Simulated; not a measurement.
**One atom moved over a plane in Ga2AsP**

Level of theory: DFT LDA, scalar-relativistic, plane waves, PAW. Cutoff 420 eV, Γ-centred 6×6×6 k-points, Gaussian smearing of 0.05 eV. The mesh is coarse. No spin polarisation. Energies are free energies at this smearing, counted from the undisturbed cell; pressure is positive in compression.

Reference structure (as given, not relaxed at this level; it stands at -2.5 GPa, and it needn't be the usual structure):

```
Ga P As
1.0
     1.96511    1.13456    6.41726
    -1.96511    1.13456    6.41726
     0.00000   -2.26911    6.41726
Ga P As
2 1 1
Direct
  0.99756 0.99756 0.99756
  0.50249 0.50249 0.50249
  0.62502 0.62502 0.62502
  0.12493 0.12493 0.12493
```

Atom 4 (As) is moved by p along (1.000, 0.000, 0.000) and q along (0.000, 1.000, 0.000) (Å), all else fixed. Points are written (p, q).

Energy above the undisturbed cell in eV/cell (a dash: not computed):

| p \ q | -0.450 | -0.225 | 0.000 | 0.225 | 0.450 |
| --- | --- | --- | --- | --- | --- |
| -0.450 | 2.97 | 1.84 | 1.04 | 0.82 | 1.41 |
| -0.225 | 1.21 | 0.60 | 0.25 | 0.42 | 1.40 |
| 0.000 | 0.68 | 0.21 | 0.00 | 0.30 | 1.41 |
| 0.225 | 1.21 | 0.60 | 0.25 | 0.42 | 1.40 |
| 0.450 | 2.97 | 1.84 | 1.04 | 0.82 | 1.41 |

Pressure in GPa:

```
 p \ q  -0.450  -0.225  0.000  0.225  0.450
-0.450     8.3     4.2    1.1    0.0    2.1
-0.225     1.7    -0.5   -1.7   -1.2    2.4
 0.000    -0.4    -1.9   -2.5   -1.5    2.6
 0.225     1.7    -0.5   -1.7   -1.2    2.4
 0.450     8.3     4.2    1.1    0.0    2.1
```

Gap on the k-mesh in eV:

```csv
p \ q,-0.450,-0.225,0.000,0.225,0.450
-0.450,0.00,0.02,0.13,0.05,0.00
-0.225,0.04,0.22,0.36,0.27,0.04
0.000,0.12,0.36,0.80,0.36,0.05
0.225,0.04,0.22,0.36,0.27,0.04
0.450,0.00,0.02,0.13,0.05,0.00
```

Where the gap reads zero the k-mesh, chosen for the insulator, is on the coarse side.

Cost: 15 runs of about 9.4 core-minutes in all, on Intel Xeon Processor @ 2.50GHz (Skylake/Cascade Lake) (shared hosts).